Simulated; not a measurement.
## How much do the gradients of LiScB4H16 depend on the method?

Cell: a computed structure from the Materials Project (it need not be an observed phase), taken as it stands.

```cif
data_LiScB4H16
_symmetry_space_group_name_H-M 'Ccc2'
_symmetry_Int_Tables_number 37
_cell_length_a 8.4824
_cell_length_b 8.8148
_cell_length_c 11.6431
_cell_angle_alpha 90.000
_cell_angle_beta 90.000
_cell_angle_gamma 90.000
loop_
_atom_site_label
_atom_site_type_symbol
_atom_site_symmetry_multiplicity
_atom_site_Wyckoff_symbol
_atom_site_fract_x
_atom_site_fract_y
_atom_site_fract_z
Li Li 4 a 0.0000 0.0000 0.5579
Sc Sc 4 b 0.5000 0.0000 0.7655
B5 B 8 d 0.7346 0.0135 0.1381
B7 B 8 d 0.4957 0.7774 0.3662
H13 H 8 d 0.7423 0.0173 0.2445
H15 H 8 d 0.4661 0.7556 0.2631
H21 H 8 d 0.7589 0.8856 0.1035
H23 H 8 d 0.6242 0.8459 0.3684
H29 H 8 d 0.8228 0.1119 0.1027
H31 H 8 d 0.5003 0.6626 0.4215
H37 H 8 d 0.6027 0.0544 0.1056
H39 H 8 d 0.3953 0.8687 0.4016
```

One atom of each set is listed; the run and its k-mesh use a cell of 44 atoms with edges of 6.12, 6.12, 11.64 Å.

First run. Level of theory: DFT, PBE, plane waves and PAW, scalar-relativistic, 420 eV cutoff, Γ-centred 5×5×3 k-points, Fermi–Dirac smearing 0.02 eV.

```
site  V_zz (10²¹ V/m²)     η
  Li             -0.23  0.08
  Sc             -1.57  0.54
  B5             -0.67  0.65
  B7             -0.66  0.35
 H13              1.57  0.32
 H15              1.56  0.23
 H21              1.82  0.05
 H23              1.50  0.29
 H29              1.81  0.14
 H31              2.19  0.01
 H37              1.61  0.28
 H39              1.54  0.23
```

Second run. The same atoms and settings, except that the functional is r2SCAN and the cutoff is 500 eV.

**Question.** Given the first result, estimate the second.

**Answer.** 

| site | V_zz | η | change of V_zz |
| --- | --- | --- | --- |
| Li | -0.21 | 0.09 | +0.02 |
| Sc | -1.51 | 0.53 | +0.06 |
| B5 | -0.67 | 0.73 | 0.00 |
| B7 | -0.69 | 0.31 | -0.03 |
| H13 | 1.57 | 0.32 | 0.00 |
| H15 | 1.55 | 0.23 | -0.01 |
| H21 | 1.81 | 0.05 | -0.01 |
| H23 | 1.49 | 0.29 | -0.01 |
| H29 | 1.80 | 0.15 | -0.01 |
| H31 | 2.19 | 0.01 | 0.00 |
| H37 | 1.60 | 0.28 | -0.01 |
| H39 | 1.53 | 0.24 | -0.01 |

The largest change of V_zz is on Sc, from -1.57 to -1.51. In per cent, |V_zz| changes by -4 on Sc, 0 to +5 on B, -1 to 0 on H (all sites that start above 0.5).

With these PAW files V_zz is typically within 2 to 3 % of all-electron values, but misses above 10 % occur on Li. The lattice is static: at room temperature BH₄ may turn and average the couplings of its hydrogen.

Of two timed runs behind this (inputs of 44 atoms), the shorter took 1.8 min of wall time and the longer 3.4 min, on one thread of Arm Neoverse V1. Launch command: `dft run input.yaml --threads 1 --pin off --max-ram 2560MiB --backend cpu --events-out ev --progress --plain --runs-dir out`. The hosts were shared, and the program was a development build.
